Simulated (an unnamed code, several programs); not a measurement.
A 7-atom cell of CdGa2Se4 started from a crystallographic database, relaxed with PBE in the unnamed code (plane waves, PAW): it is tetragonal, I-4 (No. 82); conventional cell a = 5.868 Å, c = 10.979 Å, 27.00 Å³ an atom. Cd has 4 Se at 2.68 Å; Ga has 4 Se at 2.46 Å; Se has 2 Ga at 2.46 Å and 1 Cd at 2.68 Å. The cell was then scaled with its shape and fractional coordinates held, which makes it stiffer than a relaxed compression. The values are computed, spin-unpolarised, and not measurements.

```csv
V (Å³/atom),E (meV/atom)
25.383,17.30
26.193,4.06
27.004,0.00
28.624,13.90
```

Question: Pass a cubic E = c₀ + c₁u + c₂u² + c₃u³, with u = V − 26.801 Å³, through these points.

Answer: c₀ = 0.23, c₁ = -2.369, c₂ = 6.204, c₃ = -0.4340 (meV and Å³).

Question: Where is the minimum, and what bulk modulus follows?

Answer: dE/du = 0 at u = +0.195, so V₀ = 27.00 Å³. B = V₀ d²E/dV² = 27.00 × (2c₂ + 6c₃u) = 27.00 × 11.901 = 321 meV/Å³, and 1 meV/Å³ is 0.16022 GPa: 51 GPa. A third-order Birch-Murnaghan fit to all five points gives 27.00 Å³ and 51 GPa.

Question: Predict the energy and the pressure at the withheld volume, 27.814 Å³.

Answer: With u = +1.013: E ≈ 3.75 meV and P = −dE/dV ≈ -1.42 GPa. The run gives 3.68 meV and, from its stress, -1.41 GPa.

Time and hardware: 5 of the runs behind this (PBE single point; inputs of 7 atoms) took 12 to 14 s of wall time each (median 13 s), on 2 threads of Intel Xeon Platinum 8375C (Ice Lake). Launch command: `dft run input.yaml --threads 2 --pin off --max-ram 3686MiB --backend cpu --events-out ev --progress --plain --runs-dir out`. The hosts were shared, and the unnamed code was a development build.
